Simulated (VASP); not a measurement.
## HfTe2: relaxation of the atoms with PBE+MBD

The system is HfTe2.

```
Hf Te
1.0
     3.99240    0.00000    0.00000
    -1.99620    3.45752    0.00000
     0.00000    0.00000    7.03236
Hf Te
1 2
Direct
  0.00252 0.99848 0.00019
  0.67030 0.33181 0.75386
  0.33249 0.67167 0.24947
```

The cell is a database's computed one.

The cell isn't the ideal one: atoms moved at random, drawn with an rms of 0.02 Å.

```json
{
 "Program": "VASP 6.6.1",
 "Task": "relaxation of the atoms",
 "Functional": "PBE",
 "Dispersion": "MBD",
 "Potentials or basis": "VASP PAW PBE potentials, release 64 (Hf_pv, Te)",
 "Cutoff": "520 eV",
 "k mesh": "8 × 8 × 4",
 "Occupations": "tetrahedron",
 "Spin": "no spin polarisation",
 "Atoms held fixed (from 0)": "[0]",
 "Further INCAR settings": "ALGO = Fast; EDIFF = 1e-07; IBRION = 2; EDIFFG = -0.01; NSW = 60"
}
```

```json
{
 "Energy gained by relaxing": "2.3 meV/atom",
 "Ionic steps": "10",
 "Pressure after relaxing": "-2.6 GPa",
 "Band gap on the k mesh": "none (metal or under the smearing width)",
 "Hirshfeld charges": "Hf +0.31; Te -0.15 e",
 "Dispersion energy per atom": "-0.411 eV"
}
```

Stress tensor (GPa, compression positive):
```
-3.26  0.03 -0.03
 0.03 -3.22  0.02
-0.03  0.02 -1.39
```

Step by step:
| step | energy change (eV) | largest force (eV/Å) | pressure (GPa) |
| --- | --- | --- | --- |
| 1 | 0.0000 | 0.1955 | -2.13 |
| 2 | -0.0033 | 0.1236 | -2.34 |
| 3 | -0.0069 | 0.0596 | -2.71 |
| 4 | -0.0069 | 0.0396 | -2.67 |
| 5 | -0.0066 | 0.0226 | -2.59 |
| 6 | -0.0067 | 0.0200 | -2.59 |
| 7 | -0.0069 | 0.0131 | -2.62 |
| 8 | -0.0073 | 0.0259 | -2.67 |
| 9 | -0.0071 | 0.0124 | -2.64 |
| 10 | -0.0070 | 0.0078 | -2.62 |

Final structure:
```xyz
3
Lattice="3.9924 0.0000 0.0000 -1.9962 3.4575 0.0000 0.0000 0.0000 7.0324" Properties=species:S:1:pos:R:3 pbc="T T T"
Hf   -1.9831    3.4523    0.0014
Te    2.0063    1.1500    5.2773
Te    0.0126    2.3008    1.7585
```

Levels at points of the mesh, in eV from the Fermi level:
| k point | band 8 | band 9 | band 10 | band 11 | band 12 | band 13 | band 14 | band 15 |
| --- | --- | --- | --- | --- | --- | --- | --- | --- |
| (0.00, 0.00, 0.00) | -2.20 | -0.28 | 0.26 | 0.26 | 0.76 | 0.81 | 0.81 | 3.85 |
| (0.50, 0.00, 0.00) | -2.66 | -2.41 | -2.23 | -1.31 | 0.04 | 2.25 | 2.27 | 3.28 |
| (0.00, 0.50, 0.00) | -2.66 | -2.41 | -2.23 | -1.31 | 0.04 | 2.25 | 2.27 | 3.28 |
| (0.50, 0.50, 0.00) | -2.66 | -2.40 | -2.23 | -1.31 | 0.04 | 2.25 | 2.28 | 3.28 |
| (0.00, 0.00, 0.50) | -2.17 | -2.17 | 0.13 | 0.13 | 0.80 | 0.80 | 1.24 | 4.18 |
| (0.50, 0.00, 0.50) | -2.63 | -2.36 | -1.39 | -1.07 | -0.16 | 2.25 | 2.29 | 3.66 |
| (0.00, 0.50, 0.50) | -2.63 | -2.36 | -1.39 | -1.07 | -0.16 | 2.25 | 2.29 | 3.66 |
| (0.50, 0.50, 0.50) | -2.63 | -2.36 | -1.38 | -1.07 | -0.16 | 2.25 | 2.29 | 3.66 |

It took 15 min on 1 thread of Intel(R) Xeon(R) 6975P-C (Granite Rapids) (shared host), peak memory 0.38 GiB.

Caveat: pairwise dispersion overbinds metals, which lowers pressure and volume; tetrahedron occupations give inexact forces and stress in metals. Spin-orbit coupling is left out, which matters for the levels of Hf, Te.
